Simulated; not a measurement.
**Energy landscape near a ScBi structure**

Computed with DFT PBEsol, scalar-relativistic, plane waves, PAW.

Settings: cutoff 420 eV, Γ-centred mesh 12×12×12 on the computed 2-atom cell, Gaussian smearing of 0.10 eV; no spin polarisation.

Reference cell:

```
CELL_PARAMETERS angstrom
0.00000 3.01210 3.01210
3.01210 0.00000 3.01210
3.01210 3.01210 0.00000
ATOMIC_POSITIONS crystal
Sc 0.50000 0.50000 0.50000
Bi 0.00000 0.00000 0.00000
```

Each variant moves atoms of this cell by the vectors given, if any (Å), and then applies a symmetric strain (tensor components, Cartesian axes). The reference cell isn't relaxed at this level. Energies are per atom at zero smearing, counted from the lowest variant. Pressure is positive in compression.

1. strain (xx yy zz yz xz xy, %) 2.87 2.87 2.87 0.00 0.00 0.00
2. strain (xx yy zz yz xz xy, %) 4.42 4.42 4.42 0.00 0.00 0.00
3. strain (xx yy zz yz xz xy, %) -0.21 -0.21 -0.21 0.00 0.00 0.00
4. strain (xx yy zz yz xz xy, %) -3.85 -3.85 -3.85 0.00 0.00 0.00

```csv
variant,ΔE (meV/atom),P (GPa),largest force (eV/Å),gap on mesh (eV),space group
1,70.8,-6.27,0.00,0,Fm-3m
2,130.4,-7.71,0.00,0,Fm-3m
3,?,?,?,?,?
4,25.4,5.72,0.00,0,Fm-3m
```

Q: Give the withheld rows.

A:
```tsv
variant	ΔE (meV/atom)	P (GPa)	largest force (eV/Å)	gap on mesh (eV)	space group
3	0.0	-2.15	0.00	0	Fm-3m
```

Spin-orbit coupling is left out, which matters for the bands of heavy elements.

Timing: 4 timed runs behind this (PBEsol single point; inputs of 2 atoms) took 4.1 to 6.7 s of wall time each, on one thread (processor not recorded). Launch command: `dft run input.yaml --threads 1 --pin off --max-ram 1331MiB --backend cpu --events-out ev --progress --plain --runs-dir out`. The program was a development build.
